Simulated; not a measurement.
## Spin spirals in VS2 (P-3m1)

Geometry: a structure from the Materials Project; nothing is relaxed.

Functional, mesh and filling: PBE, 9×9×4 k mesh, Fermi–Dirac smearing of 0.05 eV. PAW means the program on its default frozen-core files. Site moments are integrated in spheres about the atoms.

The first input and its command:

```yaml
crystal:
  lattice:
    - [3.2696652275, 0.0, 0.0]
    - [-1.6348326138, 2.8316131489, 0.0]
    - [0.0, 0.0, 5.93307177]
  atoms:
    - { symbol: V, position: [0.0, 0.0, 0.0], spin: 0.7, spin_axis: [-1.0, 0.0, 0.0] }
    - { symbol: S, position: [0.6666666667, 0.3333333333, 0.76062333] }
    - { symbol: S, position: [0.3333333333, 0.6666666667, 0.23937667] }
magnetization:
  noncollinear: true
  spin_spiral: { q: [0.0, 0.0, 0.0] }
kpoints:
  mp_grid: { grid: [9, 9, 4] }
scf:
  occupations: { method: fermi_dirac, width: 0.05 }
  lower_state_search: "off"
hamiltonian:
  xc: pbe
  pseudopotentials: { kind: paw }
output:
  eigenvalues: false
```

Command: `dft run input.yaml --threads 2 --pin off --max-ram 6144MiB --backend cpu --events-out ev --progress --plain --runs-dir out`

The input for «spiral at 0.667 of the way from Γ to K» by PAW differs from it in these lines, output keys apart:

```diff
-  spin_spiral: { q: [0.0, 0.0, 0.0] }
+  spin_spiral: { q: [0.2222222222, 0.2222222222, 0.0] }
```

Flat spirals without spin–orbit coupling: moments start in the xy plane and turn about z by q·R from cell to cell, and their directions inside a cell are free. q runs from Γ to K = (0.333, 0.333, 0.000) in reciprocal cell vectors. Energies count from each method's run at q = 0. Each q is a vector of the k mesh, and the mesh is shifted by q/2 where needed, so that both spin components are sampled on the same points as at q = 0. In the program a GGA is taken by the program's default for non-collinear spins.

```tsv
fraction of Γ–K	q (1/Å)	ΔF PAW (meV/cell)	largest moment, PAW (μB)
0.000	0.000	0.0	0.65
0.333	0.427	?	0.45
0.667	0.854	+16.4	0.36
1.000	1.281	+18.6	?
```

Problem. What belongs in the row "1.000", column "largest moment, PAW (μB)"?

Solution. 0.20.

Problem. What belongs in the row "0.333", column "ΔF PAW (meV/cell)"?

Solution. +15.8.

q = 0 is the lowest point of the line, so the state at q = 0 is stable against these spirals.

Problem. A further pair of PAW runs: cone of 60 degrees at 0.667 of the way from Γ to K (directions held, energy taken at the target), against the same at q = 0. What is the energy difference?

Solution. +13.5 meV/cell, with a largest moment of 0.46 μB.

The runs typed with the search for lower states off end where their start leads.

Time and hardware: 6 timed runs behind this (inputs of 3 atoms) needed 17 s to 3 min of wall time each (median 45 s), on 2 threads of Intel Xeon Platinum 8259CL (Skylake/Cascade Lake). The hosts were shared with other jobs. The program was a development build.
